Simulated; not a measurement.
Here is a calculation.

input.yaml

```yaml
crystal:
  lattice:
    - [2.91612407, 0.0, 0.0]
    - [0.0, 2.91612407, 0.0]
    - [0.0, 0.0, 2.91612407]
  atoms:
    - { symbol: Ru, position: [0.0, 0.0, 0.0] }
    - { symbol: Si, position: [0.5, 0.5, 0.5] }
kpoints:
  mp_grid: { grid: [9, 9, 9] }
  band_path:
    path:
      - [0.0, 0.0, 0.0]
      - [0.0, 0.5, 0.0]
      - [0.5, 0.5, 0.0]
      - [0.0, 0.0, 0.0]
      - [0.5, 0.5, 0.5]
      - [0.0, 0.5, 0.0]
    npoints: 10
scf:
  occupations: { method: fermi_dirac, width: 0.05 }
hamiltonian:
  xc: pbesol
  pseudopotentials: { kind: all_electron, lapw: { basis_error: 0.001 } }
output:
  forces: true
  stress: true
  eigenvalues: true
```

Potentials or basis: all-electron LAPW, scalar-relativistic.

The run is started by

```bash
$ dft run input.yaml --threads 1 --pin off --max-ram 3072MiB --backend cpu --events-out ev --progress --plain --runs-dir out
```

Problem. Estimate the pressure.

Solution. -1.4 GPa.

Problem. Predict the band gap along the path.

Solution. None (metal or under the smearing width).

Levels at the corners of the path, in eV from the Fermi level:
| point | band 15 | band 16 | band 17 | band 18 | band 19 | band 20 | band 21 | band 22 | band 23 |
| --- | --- | --- | --- | --- | --- | --- | --- | --- | --- |
| Γ | -5.23 | -5.23 | -0.95 | -0.95 | -0.95 | 2.59 | 2.59 | 2.59 | 9.38 |
| X | -8.40 | -4.25 | -3.40 | -3.40 | -0.62 | 1.12 | 5.36 | 8.87 | 8.87 |
| M | -4.64 | -4.31 | -4.31 | -2.55 | -2.55 | 0.62 | 3.28 | 4.38 | 5.93 |
| Γ | -5.23 | -5.23 | -0.95 | -0.95 | -0.95 | 2.59 | 2.59 | 2.59 | 9.38 |
| R | -7.18 | -7.18 | -3.23 | 0.72 | 0.72 | 2.72 | 2.72 | 2.72 | 6.43 |
| X | -8.40 | -4.25 | -3.40 | -3.40 | -0.62 | 1.12 | 5.36 | 8.87 | 8.87 |

The PBEsol band structure behind this (2 atoms in its input) took 7 s on one thread of Arm Neoverse V2, with a peak memory of 0.28 GiB. The host was shared, so the time is rough. The program was a development build.
